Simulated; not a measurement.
Lu2Sn2O7: ¹⁷⁶Lu nuclear quadrupole resonance

Cell: a Materials Project structure (computed, not necessarily an observed phase).

Space group Fd-3m:1 (No. 227); a = 10.2654 Å.

| site | Wyckoff | site symmetry | x | y | z |
| --- | --- | --- | --- | --- | --- |
| Lu | 16d | .-3m | 0.3750 | 0.3750 | 0.6250 |
| Sn | 16c | .-3m | 0.3750 | 0.3750 | 0.1250 |
| O9 | 8b | -43m | 0.2500 | 0.2500 | 0.7500 |
| O11 | 48f | 2.mm | 0.7500 | 0.5333 | 0.2500 |

One atom of each set is listed; the run and its k-mesh use a cell of 22 atoms with edges of 7.26, 7.26, 7.26 Å.

Method: Kohn–Sham DFT, PBE, plane waves and PAW, scalar-relativistic, 420 eV cutoff, Γ-centred 4×4×4 k-points, Fermi–Dirac smearing 0.02 eV.

¹⁷⁶Lu: I = 7, Q = 4970 mb (year-2017 value). Static lattice, zero field.

**Question.** Predict the zero-field ¹⁷⁶Lu lines of each site.

**Answer.** The lines follow from diagonalising the quadrupole Hamiltonian.

| site | atoms | V_zz (10²¹ V/m²) | C_Q (MHz) | η | line frequencies (MHz) |
| --- | --- | --- | --- | --- | --- |
| Lu | 4 | -19.11 | -2296 | 0.00 | 18.9, 56.8, 94.6, 132.5, 170.3, 208.2, 246.0 |

**Question.** And for ¹⁷⁵Lu (I = 7/2, Q = 3490 mb) on Lu?

**Answer.** C_Q scales with Q to -1612 MHz, with lines at 115.2, 230.4, 345.5 MHz.

An axis of threefold or higher order runs through Lu, so V_zz lies along it and η is zero.

At this cell the PBE pressure is 8 GPa, so with PBE the cell would grow if it were relaxed. The entry's cell may itself be off. Without spin–orbit coupling the gradients at and beside Lu can be off by some per cent, at some sites by more.

A run of the calculation behind this (22 atoms in its input) took 39 s (wall time) on one thread of Arm Neoverse V2. Launch command: `dft run input.yaml --threads 1 --pin off --max-ram 2560MiB --backend cpu --events-out ev --progress --plain --runs-dir out`. The host was shared with other jobs. The program was a development build.
